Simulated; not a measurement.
Bulk crystal (TiMo) after relaxation:

```yaml
crystal:
  lattice:
    - [1.59204, -2.33153, 0.00000]
    - [1.59204, 2.33153, 0.00000]
    - [0.00000, 0.00000, 4.29901]
  atoms:
    - { symbol: Ti, position: [0.50000, 0.50000, 0.50000] }
    - { symbol: Mo, position: [0.00000, 0.00000, 0.00000] }
```

Miller indices refer to the conventional cell of Cmmm (No. 65), a = 3.184 Å, b = 4.663 Å, c = 4.299 Å, α = 90.00°, β = 90.00°, γ = 90.00°.

The (001) slab of 6 planes, 10.7 Å thick with 15 Å of vacuum as cut; outer planes Mo (top) and Ti (bottom).

Method: DFT PBE, scalar-relativistic, plane waves, PAW. Settings: cutoff 420 eV, Γ-centred mesh 13×13×1 on the computed 6-atom cell, Gaussian smearing of 0.10 eV; no spin polarisation. A dipole correction removes the field between periodic images along c.

With the atoms at the bulk's places:

```json
{"Surface energy (mean of both faces)": "2.42 J/m²", "Work function": "4.74 eV (top), 4.38 eV (bottom)", "Dipole of the slab along +c, per cell": "-0.02 e·Å"}
```

(1) What changes when all atoms relax within this surface cell and its symmetry?

## Answers

(1) The energy falls by 0.057 J/m² a face, and the largest move is 0.11 Å.

```json
{
  "Surface energy (mean of both faces)": "2.36 J/m²",
  "Work function": "4.70 eV (top), 4.29 eV (bottom)",
  "Dipole of the slab along +c, per cell": "-0.02 e·Å"
}
```

```tsv
plane (bottom to top)	atoms	spacing to next, bulk (Å)	relaxed (Å)	change (%)
1	Ti	2.150	2.012	-6.4
2	Mo	2.150	2.182	+1.5
3	Ti	2.150	2.117	-1.5
4	Mo	2.150	2.183	+1.6
5	Ti	2.150	2.079	-3.3
6	Mo
```

Wall times, where recorded: PBE single point (2 runs, 2 to 6 atoms), 9.1 to 65 s each on one thread (processor not recorded); PBE cell relaxation (2 atoms), 69 s on one thread of Arm Neoverse V2; PBE relaxation (6 atoms), 4 min on one thread (processor not recorded). Each time covers all that its run computed. Some hosts were shared, so the times are rough. The program was a development build.
